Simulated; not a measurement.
ZrIr: what the smearing entropy tells about the Fermi level

The calculation used DFT PBE, scalar-relativistic, plane waves, PAW.

```xyz
2
Lattice="3.3180 0.0000 0.0000 0.0000 3.3180 0.0000 0.0000 0.0000 3.3180" Properties=species:S:1:pos:R:3 pbc="T T T"
Zr    1.6590    1.6590    1.6590
Ir    0.0000    0.0000    0.0000
```

- plane-wave cutoff: 420 eV
- Γ-centred k-mesh: 12×12×12
- spin treatment: unpolarised

The same metal under several smearings of width σ, on one mesh. F is the free energy, TS the smearing's entropy term for the cell of 2 atoms, and E = F + TS. Gaussian occupations are ½ erfc[(ε − μ)/σ], and N counts both spins. Spin–orbit coupling is left out, which shifts the bands of heavy elements.

```tsv
rule	σ (eV)	F − F(narrowest) (meV/atom)	TS (meV/cell)
Fermi–Dirac	0.01	-0.065	0.680
Fermi–Dirac	0.02	-0.594	2.888
Fermi–Dirac	0.1	-17.261	65.697
Gaussian	0.02	0.000	0.412
Gaussian	0.1	-2.631	11.265
Gaussian	0.3	-23.363	88.129
Gaussian	0.5	-61.366	231.897
```

Q: For a density of states N (both spins) that is flat over the smeared range, TS = Nσ²/2 (Gaussian) and (π²/3)Nσ² (Fermi–Dirac). What N does each run give?

A:
```
       rule  σ (eV) N (states/eV a cell)
Fermi–Dirac    0.01                  2.07
Fermi–Dirac    0.02                  2.19
Fermi–Dirac     0.1                  2.00
   Gaussian    0.02                  2.06
   Gaussian     0.1                  2.25
   Gaussian     0.3                  1.96
   Gaussian     0.5                  1.86
```

Equal entropy needs σ_Gauss = π√(2/3) σ_FD = 2.57 σ_FD, so a Fermi–Dirac width acts like a Gaussian one 2.57 times as large. At moderate widths N lies between 1.96 and 2.25. The drift shows structure in the density of states within the smeared window (a rise with width points to a dip at the Fermi level, a fall to a peak or a steep flank), or a mesh too coarse for the narrower widths. At the narrowest widths only the few mesh levels within σ of μ count, so N can scatter there.

Q: To second order F = E0 − TS/2 and E = E0 + TS/2. How well does E0 = (E + F)/2 undo the smearing?

A:
| rule | σ (eV) | F − E0(narrowest) (meV/atom) | (E + F)/2 − E0(narrowest) (meV/atom) |
| --- | --- | --- | --- |
| Fermi–Dirac | 0.01 | -0.17 | 0.00 |
| Fermi–Dirac | 0.02 | -0.70 | 0.02 |
| Fermi–Dirac | 0.1 | -17.36 | -0.94 |
| Gaussian | 0.02 | -0.10 | 0.00 |
| Gaussian | 0.1 | -2.73 | 0.08 |
| Gaussian | 0.3 | -23.47 | -1.43 |
| Gaussian | 0.5 | -61.47 | -3.50 |

At Gaussian 0.3 eV the free energy is off by -23.47 meV/atom and the mean by -1.43. What remains is of order σ⁴ plus the mesh error of the narrowest run, which is no exact reference. Forces and stress are derivatives of F, not of E0, so they keep the σ² error.

Time and hardware: 7 timed runs behind this (PBE single point; inputs of 2 atoms) took 1.2 to 1.6 s of wall time each (median 1.3 s), on 2 threads (processor not recorded). The program was a development build.
